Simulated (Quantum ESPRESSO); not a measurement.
# GaAs (F-43m) in Quantum ESPRESSO: notebook, part 3 of 3

Quantum ESPRESSO 7.5.

### 6 Single point, r2SCAN, 22.14 Å³/atom

pw.in reads:

```
&CONTROL
  calculation = 'scf'
  prefix = 'pwscf'
  outdir = './tmp'
  pseudo_dir = './pseudo'
  tprnfor = .true.
  tstress = .true.
  disk_io = 'nowf'
/
&SYSTEM
  ibrav = 0
  nat = 2
  ntyp = 2
  ecutwfc = 88
  nbnd = 15
  input_dft = 'r2scan'
  occupations = 'smearing'
  smearing = 'fd'
  degauss = 0.00367493
  nosym = .true.
  nr1 = 48
  nr2 = 48
  nr3 = 48
/
&ELECTRONS
  conv_thr = 1d-08
  electron_maxstep = 120
  mixing_beta = 0.5
/
ATOMIC_SPECIES
As    74.9216 As_ONCV_PBE-1.2.upf
Ga    69.7230 Ga_ONCV_PBE-1.2.upf
CELL_PARAMETERS angstrom
   0.0000000000    2.8078772807    2.8078772807
   2.8078772807    0.0000000000    2.8078772807
   2.8078772807    2.8078772807    0.0000000000
ATOMIC_POSITIONS crystal
As     0.7500000000    0.7500000000    0.7500000000
Ga     0.0000000000    0.0000000000    0.0000000000
K_POINTS automatic
6 6 6 0 0 0
```

Potentials or basis: SG15 PBE 1.2.

Command:

```sh
> OMP_NUM_THREADS=1 mpirun -n 2 pw.x -nk 2 -in pw.in > pw.out
```

It took 3.2 min on 2 MPI ranks of Intel Xeon Platinum 8488C (Sapphire Rapids), shared host; peak memory 0.32 GiB.

The run converged. Its results:

| Item | Value |
| --- | --- |
| Free energy | -1943.4673 eV |
| Pressure | 1.9 GPa |
| Band gap on the k mesh | 0.76 eV, direct |

Caveat: the potentials were made for another functional, which shifts forces and pressure.

### 7 Single point, r2SCAN, 22.59 Å³/atom

pw.in: that of step 6 with these lines changed.

```diff
@@ -33,5 +33,5 @@
 CELL_PARAMETERS angstrom
-   0.0000000000    2.8078772807    2.8078772807
-   2.8078772807    0.0000000000    2.8078772807
-   2.8078772807    2.8078772807    0.0000000000
+   0.0000000000    2.8268500000    2.8268500000
+   2.8268500000    0.0000000000    2.8268500000
+   2.8268500000    2.8268500000    0.0000000000
 ATOMIC_POSITIONS crystal
```

Command:

```sh
> OMP_NUM_THREADS=1 mpirun -n 2 pw.x -nk 2 -in pw.in > pw.out
```

Run time: 3.1 min. Hardware: 2 MPI ranks of Intel Xeon Platinum 8488C (Sapphire Rapids), shared host; peak memory 0.32 GiB.

The run converged. Its results:

| Property | Result |
| --- | --- |
| Free energy | -1943.4732 eV |
| Pressure | 0.3 GPa |
| Band gap on the k mesh | 0.59 eV, direct |

Caveat: the potentials were made for another functional, which shifts forces and pressure.

### 8 Single point, r2SCAN, 23.04 Å³/atom

pw.in: that of step 7 with these lines changed.

```diff
@@ -33,5 +33,5 @@
 CELL_PARAMETERS angstrom
-   0.0000000000    2.8268500000    2.8268500000
-   2.8268500000    0.0000000000    2.8268500000
-   2.8268500000    2.8268500000    0.0000000000
+   0.0000000000    2.8455714065    2.8455714065
+   2.8455714065    0.0000000000    2.8455714065
+   2.8455714065    2.8455714065    0.0000000000
 ATOMIC_POSITIONS crystal
```

Command:

```sh
> OMP_NUM_THREADS=1 mpirun -n 2 pw.x -nk 2 -in pw.in > pw.out
```

It took 3.1 min on 2 MPI ranks of Intel Xeon Platinum 8488C (Sapphire Rapids), shared host; peak memory 0.32 GiB.

The run converged. Its results:

```yaml
Free_energy: -1943.4706 eV
Pressure: -1.2 GPa
Band_gap_on_the_k_mesh: 0.44 eV, direct
```

Caveat: the potentials were made for another functional, which shifts forces and pressure.

### 9 Single point, r2SCAN, 23.49 Å³/atom

pw.in: that of step 8 with these lines changed.

```diff
@@ -33,5 +33,5 @@
 CELL_PARAMETERS angstrom
-   0.0000000000    2.8455714065    2.8455714065
-   2.8455714065    0.0000000000    2.8455714065
-   2.8455714065    2.8455714065    0.0000000000
+   0.0000000000    2.8640496607    2.8640496607
+   2.8640496607    0.0000000000    2.8640496607
+   2.8640496607    2.8640496607    0.0000000000
 ATOMIC_POSITIONS crystal
```

Potentials or basis: SG15 PBE 1.2.

Command:

```sh
> OMP_NUM_THREADS=1 mpirun -n 2 pw.x -nk 2 -in pw.in > pw.out
```

Wall time 3.2 min (2 MPI ranks of Intel Xeon Platinum 8488C (Sapphire Rapids), shared host); peak memory 0.32 GiB.

It converged, with:

```yaml
Free_energy: -1943.4602 eV
Pressure: -2.5 GPa
Band_gap_on_the_k_mesh: 0.28 eV, direct
```

Caveat: the potentials were made for another functional, which shifts forces and pressure.

### 10 Single point, r2SCAN, 23.94 Å³/atom

pw.in: that of step 9 with these lines changed.

```diff
@@ -33,5 +33,5 @@
 CELL_PARAMETERS angstrom
-   0.0000000000    2.8640496607    2.8640496607
-   2.8640496607    0.0000000000    2.8640496607
-   2.8640496607    2.8640496607    0.0000000000
+   0.0000000000    2.8822925071    2.8822925071
+   2.8822925071    0.0000000000    2.8822925071
+   2.8822925071    2.8822925071    0.0000000000
 ATOMIC_POSITIONS crystal
```

Command:

```sh
> OMP_NUM_THREADS=1 mpirun -n 2 pw.x -nk 2 -in pw.in > pw.out
```

Run time: 3.4 min. Hardware: 2 MPI ranks of Intel Xeon Platinum 8488C (Sapphire Rapids), shared host; peak memory 0.32 GiB.

Results (log left out):

```
Free energy            : -1943.4431 eV
Pressure               : -3.6 GPa
Band gap on the k mesh : 0.14 eV, direct
```

Caveat: the potentials were made for another functional, which shifts forces and pressure.

### 11 Equation of state, r2SCAN

This step only gathers the single runs of the series.

Results:

- Equilibrium volume: 22.67 Å³/atom
- Bulk modulus: 75 GPa
- Pressure derivative of the bulk modulus: 4.5 (rough: it moves with the points fitted)

Energy against volume, from the lowest point:
```
volume (Å³/atom)  energy (meV/atom)
          21.234              23.79
          21.686              10.74
          22.138               2.98
          22.590               0.00
          23.041               1.33
          23.493               6.51
          23.945              15.07
```

Caveat: the potentials were made for another functional, which shifts forces and pressure. Zero-point motion and thermal expansion aren't in these numbers.

### 12 Band structure, r2SCAN

pw.in: that of step 10 with these lines changed.

```diff
@@ -7,3 +7,3 @@
   tstress = .true.
-  disk_io = 'nowf'
+  disk_io = 'low'
 /
@@ -20,5 +20,2 @@
   nosym = .true.
-  nr1 = 48
-  nr2 = 48
-  nr3 = 48
 /
@@ -33,5 +30,5 @@
 CELL_PARAMETERS angstrom
-   0.0000000000    2.8822925071    2.8822925071
-   2.8822925071    0.0000000000    2.8822925071
-   2.8822925071    2.8822925071    0.0000000000
+   0.0000000000    2.8268500000    2.8268500000
+   2.8268500000    0.0000000000    2.8268500000
+   2.8268500000    2.8268500000    0.0000000000
 ATOMIC_POSITIONS crystal
```

bands.in reads:

```
&CONTROL
  calculation = 'bands'
  prefix = 'pwscf'
  outdir = './tmp'
  pseudo_dir = './pseudo'
  disk_io = 'low'
  verbosity = 'high'
/
&SYSTEM
  ibrav = 0
  nat = 2
  ntyp = 2
  ecutwfc = 88
  nbnd = 15
  input_dft = 'r2scan'
  occupations = 'smearing'
  smearing = 'fd'
  degauss = 0.00367493
  nosym = .true.
/
&ELECTRONS
  conv_thr = 1d-08
  electron_maxstep = 120
  mixing_beta = 0.5
  diago_full_acc = .true.
  startingwfc = 'random'
/
ATOMIC_SPECIES
As    74.9216 As_ONCV_PBE-1.2.upf
Ga    69.7230 Ga_ONCV_PBE-1.2.upf
CELL_PARAMETERS angstrom
   0.0000000000    2.8268500000    2.8268500000
   2.8268500000    0.0000000000    2.8268500000
   2.8268500000    2.8268500000    0.0000000000
ATOMIC_POSITIONS crystal
As     0.7500000000    0.7500000000    0.7500000000
Ga     0.0000000000    0.0000000000    0.0000000000
K_POINTS crystal
60
 0.0000000000  0.0000000000  0.0000000000 1
 0.0625000000  0.0000000000  0.0625000000 1
 0.1250000000  0.0000000000  0.1250000000 1
 0.1875000000  0.0000000000  0.1875000000 1
 0.2500000000  0.0000000000  0.2500000000 1
 0.3125000000  0.0000000000  0.3125000000 1
 0.3750000000  0.0000000000  0.3750000000 1
 0.4375000000  0.0000000000  0.4375000000 1
 0.5000000000  0.0000000000  0.5000000000 1
 0.5000000000  0.0625000000  0.5625000000 1
 0.5000000000  0.1250000000  0.6250000000 1
 0.5000000000  0.1875000000  0.6875000000 1
 0.5000000000  0.2500000000  0.7500000000 1
 0.4375000000  0.3125000000  0.7500000000 1
 0.3750000000  0.3750000000  0.7500000000 1
 0.3375000000  0.3375000000  0.6750000000 1
 0.3000000000  0.3000000000  0.6000000000 1
 0.2625000000  0.2625000000  0.5250000000 1
 0.2250000000  0.2250000000  0.4500000000 1
 0.1875000000  0.1875000000  0.3750000000 1
 0.1500000000  0.1500000000  0.3000000000 1
 0.1125000000  0.1125000000  0.2250000000 1
 0.0750000000  0.0750000000  0.1500000000 1
 0.0375000000  0.0375000000  0.0750000000 1
 0.0000000000  0.0000000000  0.0000000000 1
 0.0625000000  0.0625000000  0.0625000000 1
 0.1250000000  0.1250000000  0.1250000000 1
 0.1875000000  0.1875000000  0.1875000000 1
 0.2500000000  0.2500000000  0.2500000000 1
 0.3125000000  0.3125000000  0.3125000000 1
 0.3750000000  0.3750000000  0.3750000000 1
 0.4375000000  0.4375000000  0.4375000000 1
 0.5000000000  0.5000000000  0.5000000000 1
 0.5250000000  0.4500000000  0.5250000000 1
 0.5500000000  0.4000000000  0.5500000000 1
 0.5750000000  0.3500000000  0.5750000000 1
 0.6000000000  0.3000000000  0.6000000000 1
 0.6250000000  0.2500000000  0.6250000000 1
 0.5833333333  0.2500000000  0.6666666667 1
 0.5416666667  0.2500000000  0.7083333333 1
 0.5000000000  0.2500000000  0.7500000000 1
 0.5000000000  0.2857142857  0.7142857143 1
 0.5000000000  0.3214285714  0.6785714286 1
 0.5000000000  0.3571428571  0.6428571429 1
 0.5000000000  0.3928571429  0.6071428571 1
 0.5000000000  0.4285714286  0.5714285714 1
 0.5000000000  0.4642857143  0.5357142857 1
 0.5000000000  0.5000000000  0.5000000000 1
 0.4821428571  0.4821428571  0.5357142857 1
 0.4642857143  0.4642857143  0.5714285714 1
 0.4464285714  0.4464285714  0.6071428571 1
 0.4285714286  0.4285714286  0.6428571429 1
 0.4107142857  0.4107142857  0.6785714286 1
 0.3928571429  0.3928571429  0.7142857143 1
 0.3750000000  0.3750000000  0.7500000000 1
 0.6250000000  0.2500000000  0.6250000000 1
 0.5937500000  0.1875000000  0.5937500000 1
 0.5625000000  0.1250000000  0.5625000000 1
 0.5312500000  0.0625000000  0.5312500000 1
 0.5000000000  0.0000000000  0.5000000000 1
```

Potentials or basis: SG15 PBE 1.2.

Command:

```sh
> OMP_NUM_THREADS=1 mpirun -n 2 pw.x -nk 2 -in pw.in > pw.out
> OMP_NUM_THREADS=1 mpirun -n 2 pw.x -nk 2 -in bands.in > bands.out
```

pw.out:

```text
This program is part of the open-source Quantum ESPRESSO suite
     for quantum simulation of materials; please cite
         "P. Giannozzi et al., J. Phys.:Condens. Matter 21 395502 (2009);
         "P. Giannozzi et al., J. Phys.:Condens. Matter 29 465901 (2017);
         "P. Giannozzi et al., J. Chem. Phys. 152 154105 (2020);
     in publications or presentations arising from this work. More details at

     IMPORTANT: XC functional enforced from input :
     Exchange-correlation= R2SCAN
                           (   0   0   0   0   0 497 498)
     Any further DFT definition will be discarded
     Please, verify this is what you really want

     K-points division:     npool     =       2
     Subspace diagonalization in iterative solution of the eigenvalue problem:
     a serial algorithm will be used

     G-vector sticks info
     --------------------
     sticks:   dense  smooth     PW     G-vecs:    dense   smooth      PW
     Sum        1393    1393    421                34015    34015    5577

     Using Slab Decomposition

     bravais-lattice index     =            0
     lattice parameter (alat)  =       7.5547  a.u.
     unit-cell volume          =     304.8842 (a.u.)^3
     number of atoms/cell      =            2
     number of atomic types    =            2
     number of electrons       =        18.00
     number of Kohn-Sham states=           15
     kinetic-energy cutoff     =      88.0000  Ry
     charge density cutoff     =     352.0000  Ry
     scf convergence threshold =      1.0E-08
     mixing beta               =       0.5000
     number of iterations used =            8  plain     mixing
[... 65 lines left out ...]
      QE if you need to modify them or to check their
      default values.

     Initial potential from superposition of free atoms

     starting charge      17.8922, renormalised to      18.0000
     Starting wfcs are random

     Self-consistent Calculation

     iteration #  1     ecut=    88.00 Ry     beta= 0.50
     Davidson diagonalization with overlap
     ethr =  1.00E-02,  avg # of iterations = 11.4

     total energy              =    -142.67609969 Ry
     estimated scf accuracy    <     170.75964989 Ry

     iteration #  2     ecut=    88.00 Ry     beta= 0.50
     Davidson diagonalization with overlap
     ethr =  1.00E-02,  avg # of iterations =  1.0

     negative rho (up,down):  6.746E-07 0.000E+00

     total energy              =    -142.82941819 Ry
     estimated scf accuracy    <      58.09509395 Ry

     iteration #  3     ecut=    88.00 Ry     beta= 0.50
     Davidson diagonalization with overlap
     ethr =  1.00E-02,  avg # of iterations =  1.0
[... 53 lines left out ...]
     iteration # 11     ecut=    88.00 Ry     beta= 0.50
     Davidson diagonalization with overlap
     ethr =  7.36E-11,  avg # of iterations =  1.0

     End of self-consistent calculation

     Number of k-points >= 100: set verbosity='high' to print the bands.

     the Fermi energy is     7.3556 ev

!    total energy              =    -142.84144878 Ry
     estimated scf accuracy    <          1.1E-09 Ry
     smearing contrib. (-TS)   =      -0.00000216 Ry
     internal energy E=F+TS    =    -142.84144662 Ry

     The total energy is F=E-TS. E is the sum of the following terms:
     one-electron contribution =     -82.53332387 Ry
     hartree contribution      =      52.73163182 Ry
     xc contribution           =     -20.02963925 Ry
     ewald contribution        =     -93.01011532 Ry

     convergence has been achieved in  11 iterations

     Forces acting on atoms (cartesian axes, Ry/au):

     atom    1 type  1   force =     0.00000001   -0.00000006   -0.00000004
     atom    2 type  2   force =    -0.00000001    0.00000006    0.00000004

     Total force =     0.000000     Total SCF correction =     0.000000
     SCF correction compared to forces is large: reduce conv_thr to get better values

     Computing stress (Cartesian axis) and pressure

          total   stress  (Ry/bohr**3)                   (kbar)     P=       -1.47
  -0.00001000  -0.00000000  -0.00000000           -1.47       -0.00       -0.00
  -0.00000000  -0.00001000  -0.00000000           -0.00       -1.47       -0.00
  -0.00000000  -0.00000000  -0.00001000           -0.00       -0.00       -1.47

=------------------------------------------------------------------------------=
   JOB DONE.
=------------------------------------------------------------------------------=
```

Run time: 3.8 min. Hardware: 2 MPI ranks of Intel Xeon Platinum 8488C (Sapphire Rapids), shared host; peak memory 0.3 GiB.

Results:

* Free energy: -1943.4569 eV
* Pressure: -0.1 GPa
* Band gap on the k mesh: 0.59 eV, direct
* Band gap along the path: 0.59 eV, direct

Levels at the corners of the path, in eV from the valence-band top:
| point | band 7 | band 8 | band 9 | band 10 | band 11 | band 12 |
| --- | --- | --- | --- | --- | --- | --- |
| Γ | 0.00 | 0.00 | 0.00 | 0.59 | 3.88 | 3.88 |
| X | -7.19 | -2.84 | -2.84 | 1.67 | 1.81 | 10.71 |
| W | -7.01 | -3.69 | -3.51 | 4.86 | 5.09 | 5.72 |
| K | -7.01 | -4.03 | -2.40 | 2.15 | 4.93 | 8.37 |
| Γ | 0.00 | 0.00 | 0.00 | 0.59 | 3.88 | 3.88 |
| L | -6.97 | -1.23 | -1.23 | 1.10 | 4.91 | 4.91 |
| U | -7.01 | -4.03 | -2.40 | 2.15 | 4.93 | 8.37 |
| W | -7.01 | -3.69 | -3.51 | 4.86 | 5.09 | 5.72 |
| L | -6.97 | -1.23 | -1.23 | 1.10 | 4.91 | 4.91 |
| K | -7.01 | -4.03 | -2.40 | 2.15 | 4.93 | 8.37 |
| U | -7.01 | -4.03 | -2.40 | 2.15 | 4.93 | 8.37 |
| X | -7.19 | -2.84 | -2.84 | 1.67 | 1.81 | 10.71 |

Caveat: the potentials were made for another functional, which shifts forces and pressure.

### 13 The runs side by side

```csv
task,level,potentials or basis,k mesh,cutoff (eV),SCF threshold,symmetry,gap on the mesh (eV),pressure (GPa)
band structure,r2SCAN,SG15 PBE 1.2,8 × 8 × 8,952,1e-08 Ry,-,0.59,-
band structure,PBEsol,PseudoDojo 0.4.1 SR PBEsol standard,8 × 8 × 8,1143,4e-10 Ry,-,0.44,0.3
equation of state,r2SCAN,SG15 PBE 1.2,6 × 6 × 6,1197,1e-08 Ry,off,-,-
band structure,r2SCAN,SG15 PBE 1.2,6 × 6 × 6,1197,1e-08 Ry,off,0.59,-0.1
```

Alike in all rows: no spin polarisation; cell as given; smearing fermi-dirac 0.05 eV.

Caveats: the potentials were made for another functional, which shifts forces and pressure (some runs); with symmetry on, this program's meta-GGA energies come out too high by up to tenths of an eV an atom and by a volume-dependent amount, so energies, forces, stress and fitted or relaxed cells aren't listed (some runs).

Absolute energies hang on the potentials; compare differences alone.

### 14 How close it comes

Step 2. Measured gap of GaAs: 1.418 eV (direct; 300 K; “Evidence of valence band perturbations in GaAsN/GaAs(001): A combined variable-angle spectroscopic ellipsometry and modulated photoreflectance investigation”, 2008, arxiv:0805.2212). This calculation gives 0.59 eV (-0.83 eV). 3 values of this kind are on record (1.412 to 1.51 eV); this one was drawn at random among those near their median, those with a stated uncertainty first. Spin-orbit coupling on As, Ga is left out. The value is that of r2SCAN, without temperature or zero-point motion.

Step 3. A measured gap of GaAs is 1.412 eV (direct; 300 K; “Evidence of valence band perturbations in GaAsN/GaAs(001): A combined variable-angle spectroscopic ellipsometry and modulated photoreflectance investigation”, 2008, arxiv:0805.2212); the calculated 0.44 eV misses it by -0.97 eV. 3 values of this kind are on record (1.412 to 1.51 eV); this one was drawn at random among those near their median, those with a stated uncertainty first. Spin-orbit coupling on As, Ga is left out. The value is that of PBEsol, without temperature or zero-point motion. Semilocal functionals fall short of measured gaps as a rule.

Step 12. Against the measured gap of GaAs, 1.412 eV (direct; 300 K; “Evidence of valence band perturbations in GaAsN/GaAs(001): A combined variable-angle spectroscopic ellipsometry and modulated photoreflectance investigation”, 2008, arxiv:0805.2212), the calculated 0.59 eV is off by -0.82 eV. 3 values of this kind are on record (1.412 to 1.51 eV); this one was drawn at random among those near their median, those with a stated uncertainty first. Spin-orbit coupling on As, Ga is left out. The value is that of r2SCAN, without temperature or zero-point motion.
